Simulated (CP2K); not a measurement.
**GeSe in CP2K: the effect of functional**

Crystal: GeSe.

```
Se Ge
1.0
    10.79000    0.00000    0.00000
     0.00000    3.82000    0.00000
     0.00000    0.00000    4.38000
Se Ge
4 4
Direct
  0.14800 0.25000 0.50300
  0.64800 0.25000 0.99700
  0.35200 0.75000 0.00300
  0.85200 0.75000 0.49700
  0.87900 0.25000 0.10600
  0.37900 0.25000 0.39400
  0.62100 0.75000 0.60600
  0.12100 0.75000 0.89400
```

Alike in all runs:

```yaml
Program: CP2K 2026.2
Task: atomic charges
Potentials_or_basis: POTENTIAL_UZH Se GTH-PBE-q6, Ge GTH-PBE-q4; DZVP-MOLOPT-PBE-GTH basis
Density_cutoff: 9184 eV
k_mesh: 2 × 5 × 5
Occupations: fermi-dirac, width 0.05 eV
Spin: no spin polarisation
```

```tsv
functional	gap on the mesh (eV)	pressure (GPa)	largest force (eV/Å)
PBE	0.72	4.2	0.29
LDA	0.62	2.2	0.39
PBEsol	?	?	?
BLYP	0.87	8.5	0.28
RPBE	0.77	5.1	0.25
HLE16	1.11	-6.1	1.11
SCAN	0.92	4.2	0.23
```

What does the run with functional PBEsol give?

gap on the mesh 0.64 eV; pressure 2.4 GPa; largest force 0.35 eV/Å.

Caveats: an odd mesh through Γ misses points on the zone boundary, where band edges often lie; the basis of atomic orbitals isn't converged, which shifts pressures, moduli and gaps; the potentials were made for another functional, which shifts forces and pressure (some runs); the potentials were made for a functional far from this one (some runs).

Run times: 7 timed runs behind this (inputs of 8 atoms) needed 20 to 67 s of wall time each (median 23 s), on one thread of Arm Neoverse V2. Launch command: `OMP_NUM_THREADS=1 cp2k.psmp -i gese_charges.inp -o gese_charges.out`. The hosts were shared with other jobs, which can slow a run.
